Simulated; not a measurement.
# Stress against strain in SnPt

```yaml
crystal:
  lattice:
    - [4.10140, 0.00000, 0.00000]
    - [-2.05070, 3.55192, 0.00000]
    - [0.00000, 0.00000, 5.44050]
  atoms:
    - { symbol: Sn, position: [0.33333, 0.66667, 0.25000] }
    - { symbol: Sn, position: [0.66667, 0.33333, 0.75000] }
    - { symbol: Pt, position: [0.00000, 0.00000, 0.00000] }
    - { symbol: Pt, position: [0.00000, 0.00000, 0.50000] }
```

Atoms are numbered in the order listed.

The cell is COD entry 1537667, as deposited and not checked against the literature; nothing was relaxed.

Spin–orbit coupling is left out, though it moves levels of the heavy atoms by tenths of an eV or more.

Theory: DFT, PBEsol, all-electron LAPW, scalar-relativistic.

The runs use a Γ-centred 9×9×6 k mesh, Fermi–Dirac smearing of 0.08 eV, basis error target 0.5 meV/atom, no spin polarisation.

The strain is applied along the Cartesian axes of the cell as listed (the other components stay zero). Fractional coordinates are held (clamped ions).

σ is the change of stress from the unstrained cell, whose pressure is 1.62 GPa (positive in compression); in σ tension is positive, so slopes are stress–strain coefficients at that pressure. In a metal the k mesh adds noise.

Only quantities that a quadratic follows smoothly over the whole series are listed; rougher ones are left out.

| εxx = εyy | σzz (GPa) | σxx (GPa) |
| --- | --- | --- |
| -0.0200 | -4.68 | -7.68 |
| -0.0100 | -2.17 | -3.64 |
| 0.0000 | 0.00 | 0.00 |
| 0.0200 | 3.47 | 6.19 |

Problem. Fit the series and read off the stiffness at zero strain.

Solution. Least-squares fits y = p0 + p1 x + p2 x² to the rows give σzz (GPa): p1 = 204, p2 = -1500; σxx (GPa): p1 = 347, p2 = -1900. So C13 + C23 = 204 GPa and C11 + C12 = 347 GPa, for these axes.

Problem. One run, at εxx = εyy = 0.0100, is withheld. Predict its row.

Solution. The fits give 1.89, 3.28; the run gave 1.87, 3.27.

Run times: 5 timed runs behind this (inputs of 4 atoms) needed 91 s to 2.5 min of wall time each (median 2.4 min), on one thread of Arm Neoverse V1 or Intel Xeon 6975P-C (Granite Rapids). Launch command: `dft run input.yaml --threads 1 --pin off --max-ram 4096MiB --backend cpu --events-out ev --progress --plain --runs-dir out`. The hosts were shared, and the program was a development build.
